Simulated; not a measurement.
A surface is cut from this relaxed crystal of TaAs2:

```
CELL_PARAMETERS angstrom
4.66665 -1.68441 0.00952
4.66665 1.68441 0.00952
-3.84667 0.00000 6.72413
ATOMIC_POSITIONS crystal
Ta 0.84299 0.84299 0.80471
Ta 0.15701 0.15701 0.19529
As 0.14028 0.14028 0.52736
As 0.85972 0.85972 0.47264
As 0.59451 0.59451 0.89135
As 0.40549 0.40549 0.10865
```

Miller indices refer to the conventional cell of C2/m (No. 12), a = 9.333 Å, b = 3.369 Å, c = 7.747 Å, α = 90.00°, β = 119.66°, γ = 90.00°.

The (001) slab of 12 planes, 13.1 Å thick with 15 Å of vacuum as cut; outer planes As (top) and As (bottom).

All numbers below come from an electronic-structure code, DFT PBEsol, scalar-relativistic, plane waves, PAW. Plane waves to 420 eV, a k mesh through Γ of 11×8×1 on the computed 12-atom cell and Gaussian smearing (0.10 eV); no spin polarisation. A dipole correction removes the field between periodic images along c.

With the atoms at the bulk's places:

| Quantity | Value |
| --- | --- |
| Surface energy (mean of both faces) | 1.99 J/m² |
| Work function | 5.65 eV |

Task: What changes when all atoms relax within this surface cell and its symmetry?

Result: The energy falls by 0.244 J/m² a face, and the largest move is 0.84 Å.

```yaml
Surface_energy_mean_of_both_faces: 1.74 J/m²
Work_function: 4.99 eV
```

```csv
plane (bottom to top),atoms,"spacing to next, bulk (Å)",relaxed (Å),change (%)
1,As,1.867,1.431,-23.4
2,Ta,0.583,0.540,-7.5
3,As,1.463,1.505,+2.9
4,As,0.583,0.603,+3.3
5,Ta,1.867,1.853,-0.8
6,As,0.368,0.395,+7.4
7,As,1.867,1.853,-0.8
8,Ta,0.583,0.603,+3.3
9,As,1.463,1.505,+2.9
10,As,0.583,0.540,-7.5
11,Ta,1.867,1.431,-23.4
12,As,,,
```

Spin-orbit coupling is left out, which matters for the bands of heavy elements.

Wall time of the runs, where recorded: PBEsol single point (2 runs, 6 to 12 atoms), 69 s to 5.7 min each on one thread; PBEsol cell relaxation (6 atoms), 4 min on 2 threads; PBEsol relaxation (12 atoms), 57 min on one thread. They ran on various Arm Neoverse and Intel Xeon processors. Launch command of the longest: `dft run input.yaml --threads 1 --pin off --max-ram 2560MiB --backend cpu --events-out ev --progress --plain --runs-dir out`. This isn't a like-for-like benchmark. The hosts were shared, so the times are rough. The program was a development build.
